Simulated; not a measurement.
Runs of the program on SiO2 (Cristobalite). It takes space group P4_12_12 (No. 92, tetragonal). The conventional cell has a = 4.982 Å, b = 4.982 Å, c = 6.963 Å, α = 90.00°, β = 90.00°, γ = 90.00°. Around Si (site symmetry 2) lie 4 O at 1.60 to 1.61 Å. O (site symmetry 1) has 2 Si at 1.60 to 1.61 Å as nearest neighbours.

```tsv
task	level	cell	k mesh	cutoff (eV)	points for each segment of the path	mesh quality	gap on the mesh (eV)	pressure (GPa)	relaxed volume (Å³/atom)	largest force (eV/Å)
relaxation of cell and atoms	r2SCAN	relaxed	6 × 6 × 4	500	-	not flagged	6.34	0.0	(a)	-
single point	PBE	as given	3 × 3 × 3	420	-	coarse	(b)	6.3	-	0.41
relaxation of cell and atoms	LDA	relaxed	6 × 6 × 4	420	-	not flagged	5.55	0.0	14.02	-
single point	PBE	as given	6 × 6 × 4	300	-	not flagged	5.70	6.2	-	0.41
band structure	RPBE	as given	6 × 6 × 4	420	10	not flagged	5.97	9.1	-	(c)
```

Alike in all rows: potentials or basis built-in PAW; no spin polarisation; smearing fermi-dirac 0.05 eV.

Fill in the values left out.

(a) 14.35; (b) 5.76; (c) 0.55.

Caveats: some runs use coarse meshes; the PAW data sets come from PBE, with cores solved anew for the run's functional, which leaves a small shift of forces and pressure (some runs); the cell was measured hot, at 340 K (some runs); the plane-wave basis is chosen anew once the cell has moved, so the energies of steps on either side of that aren't comparable (some runs); odd divisions of the mesh miss points on the zone boundary, where band edges often lie, so the gap on the mesh can be too wide (some runs); the pressure holds a Pulay correction of +20.3 GPa for the finite cutoff (some runs); the cutoff lies under the one recommended for these potentials (some runs).

A k mesh can miss the band edges.

Wall times with 12 atoms in the input: PBE single point (2 runs), 2.1 to 3.2 s each; RPBE band structure, 22 s; LDA cell relaxation, 62 s; r2SCAN cell relaxation, 68 s. They ran on 4 threads of Intel Xeon Platinum 8259CL (Skylake/Cascade Lake). Launch command: `dft run input.yaml --threads 4 --pin off --max-ram 11264MiB --backend cpu --events-out ev --progress --plain --runs-dir out`. This isn't a like-for-like benchmark. The hosts were shared, and the program was a development build.
